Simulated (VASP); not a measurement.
# TiSi: band structure with PBE

The system is TiSi.

```
CELL_PARAMETERS angstrom
3.79895 0.00000 0.00000
0.00000 1.80670 2.13948
0.00000 -1.80670 2.13948
ATOMIC_POSITIONS crystal
Ti 0.00000 0.04484 0.04484
Si 0.50000 0.55666 0.55666
```

The cell comes from a database or a generator and needn't be the stable form of this composition.

* Program: VASP 6.6.1
* Task: band structure
* Functional: PBE
* Potentials or basis: VASP PAW PBE potentials, release 64 (Ti, Si)
* Cutoff: 600 eV
* k mesh: 7 × 10 × 10
* Occupations: fermi-dirac, width 0.05 eV
* Spin: no spin polarisation
* Further INCAR settings: ALGO = Normal; EDIFF = 1e-06

* Pressure: -0.6 GPa
* Largest force: 0.045 eV/Å
* Band gap along the path: none (metal or under the smearing width)

Forces on the atoms (eV/Å):
```
Ti   0.000  0.000  0.045
Si   0.000  0.000 -0.045
```

Stress tensor (GPa, compression positive):
```
 0.55  0.00  0.00
 0.00 -0.36  0.00
 0.00  0.00 -1.94
```

Levels at the corners of the path, in eV from the Fermi level:
```
point  band 2  band 3  band 4  band 5  band 6  band 7
    Γ   -2.30   -1.54   -1.03    1.62    2.34    2.82
    X   -3.60   -2.80   -0.74   -0.63    0.00    3.43
    X   -3.60   -2.80   -0.74   -0.63    0.00    3.43
    S   -6.21   -2.76   -0.83    1.73    2.28    4.18
    S   -6.21   -2.76   -0.83    1.73    2.28    4.18
    R   -4.68   -2.53   -1.64    1.42    1.79    1.89
    R   -4.68   -2.53   -1.64    1.42    1.79    1.89
    A   -4.58   -3.55   -1.87    1.85    2.07    2.63
    A   -4.58   -3.55   -1.87    1.85    2.07    2.63
    Z   -6.36   -0.73    0.58    0.62    1.74    2.91
    Z   -6.36   -0.73    0.58    0.62    1.74    2.91
    Γ   -2.30   -1.54   -1.03    1.62    2.34    2.82
    Γ   -2.30   -1.54   -1.03    1.62    2.34    2.82
    Y   -3.75   -1.30   -1.22   -0.80   -0.23    2.94
    Y   -3.75   -1.30   -1.22   -0.80   -0.23    2.94
   X1   -3.60   -2.80   -0.74   -0.63    0.00    3.43
   X1   -3.60   -2.80   -0.74   -0.63    0.00    3.43
   A1   -4.58   -3.55   -1.87    1.85    2.07    2.63
   A1   -4.58   -3.55   -1.87    1.85    2.07    2.63
    T   -3.71   -3.21   -3.14    2.11    2.44    2.82
    T   -3.71   -3.21   -3.14    2.11    2.44    2.82
    Y   -3.75   -1.30   -1.22   -0.80   -0.23    2.94
    Z   -6.36   -0.73    0.58    0.62    1.74    2.91
    T   -3.71   -3.21   -3.14    2.11    2.44    2.82
```

It took 28 s on 1 thread of Intel(R) Xeon(R) Platinum 8488C (Sapphire Rapids), with other jobs on the host, peak memory 0.19 GiB.
